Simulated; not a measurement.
Layered crystal of NiO2, relaxed:

Space group C2/m (No. 12). a = 4.873 Å, b = 2.814 Å, c = 4.761 Å, α = 90.00°, β = 109.74°, γ = 90.00°
```tsv
atom	site	symmetry	x	y	z
Ni	2a	2/m	0.0000	0.0000	0.0000
O	4i	m	0.7360	0.0000	0.2101
```

Computed with an electronic-structure code, DFT PBE+D3(BJ), scalar-relativistic, plane waves, PAW. Settings: cutoff 420 eV, Γ-centred mesh 12×12×6 on the computed 3-atom cell, Gaussian smearing of 0.02 eV; no spin polarisation.

Q: What does it cost to take out one layer and relax it free-standing?

A: 19.8 meV/Å² (45 meV/atom). The layer's area changes by -0.2 %. The gap on the mesh goes from 0.94 eV to 1.32 eV. The layer is isolated along c and computed on a 12×12×1 mesh.

Gaps are read on the k meshes alone.

Timing: of two of the runs behind this (PBE+D3(BJ) cell relaxation), the shorter needed 19 s of wall time and the longer 27 s, on 2 threads of Intel Xeon 6975P-C (Granite Rapids) or Intel Xeon Platinum 8259CL (Skylake/Cascade Lake). Shared hosts; development build.
